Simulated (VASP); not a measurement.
Runs of VASP 6.6.1 on CaF2. It takes space group Pmm2 (No. 25, orthorhombic). Conventional cell: a = 3.023 Å, b = 3.750 Å, c = 3.750 Å, α = 90.00°, β = 90.00°, γ = 90.00°. Around Ca (site symmetry mm2) lie 8 F at 2.35 to 2.47 Å. F (site symmetry mm2) is surrounded by 4 Ca at 2.41 Å and 4 F at 2.65 Å. F (site symmetry mm2) has 4 Ca at 2.35 to 2.47 Å and 4 F at 2.65 Å as nearest neighbours. The cell comes from a database or a generator and needn't be the stable form of this composition.

```tsv
cell	gap on the mesh (eV)	pressure (GPa)	largest force (eV/Å)
all F atoms moved +0.075 Å, as atom 2 along Cartesian [1 0 0]	5.17	0.2	0.20
all F atoms moved +0.050 Å, as atom 2 along Cartesian [1 0 0]	5.15	(a)	0.13
all F atoms moved -0.200 Å, as atom 2 along Cartesian [1 0 0]	5.31	1.2	0.60
all F atoms moved +0.150 Å, as atom 2 along Cartesian [1 0 0]	5.24	0.7	(b)
```

Alike in all rows: task single point; level PBE; potentials or basis VASP PAW PBE potentials, release 64 (Ca_sv, F); no spin polarisation; k mesh 6 × 6 × 8; cutoff (eV) 520; smearing gaussian 0.05 eV.

Task: Fill in the values left out.

Result: (a) 0.1; (b) 0.42.

A k mesh can miss the band edges.

Cost: 4 timed runs behind this (PBE single point; inputs of 3 atoms) took 24 to 25 s of wall time each, on one MPI rank of Intel Xeon Platinum 8488C (Sapphire Rapids). Launch command: `mpirun -np 1 vasp_std > vasp.out`. The hosts were shared with other jobs, which can slow a run.
